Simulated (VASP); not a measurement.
A run of VASP 6.6.1 is set up as follows.

INCAR

```
SYSTEM = LaF3
ALGO = Normal
EDIFF = 1E-6
ENCUT = 520
ISIF = 2
ISMEAR = 0
LASPH = .True.
LCHARG = .False.
LMIXTAU = .True.
LREAL = .False.
LWAVE = .False.
METAGGA = R2SCAN
NELM = 100
PREC = Accurate
SIGMA = 0.02
```

KPOINTS

```
k-points
0
Gamma
  6 6 4
  0 0 0
```

Contents of POSCAR:

```
LaF3
1.0
    4.1229700000      0.0000000000      0.0000000000
   -2.0614800000      3.5705900000      0.0000000000
    0.0000000000      0.0000000000      7.2808500000
La F
2 6
Direct
    0.6666700000      0.3333300000      0.7500000000
    0.3333300000      0.6666700000      0.2500000000
    0.3333300000      0.6666700000      0.9200300000
    0.6666700000      0.3333300000      0.4200300000
    0.0000000000      0.0000000000      0.2500000000
    0.0000000000      0.0000000000      0.7500000000
    0.3333300000      0.6666700000      0.5799700000
    0.6666700000      0.3333300000      0.0799700000
```

Potentials or basis: VASP PAW PBE potentials, release 64 (La, F).

Launch:

```sh
$ cat potpaw_PBE.64/La/POTCAR potpaw_PBE.64/F/POTCAR > POTCAR
$ mpirun -np 1 vasp_std > vasp.out
```

**Question.** What does it give for the pressure?

**Answer.** 2.6 GPa.

**Question.** What does it give for the largest force?

**Answer.** 0.049 eV/Å.

**Question.** Estimate the band gap on the k mesh.

**Answer.** 6.99 eV, indirect (least direct gap 7.08 eV).

Forces in eV/Å, atoms in the order of the input:
```
La  -0.004  0.002  0.000
La   0.004 -0.002  0.000
F    0.000  0.000 -0.049
F    0.000  0.000 -0.049
F    0.000  0.000  0.000
F    0.000  0.000  0.000
F    0.000  0.000  0.049
F    0.000  0.000  0.049
```

Caveat: the PAW data sets were made with another functional, which shifts forces and pressure a little; spin-orbit coupling is left out, which moves the levels of the heavy elements. r2SCAN opens gaps a little over a GGA but as a rule still falls short of measured ones.

The r2SCAN single point behind this (8 atoms in its input) took 11 min on one MPI rank of Intel Xeon 6975P-C (Granite Rapids). The host was shared with other jobs, which can slow a run.
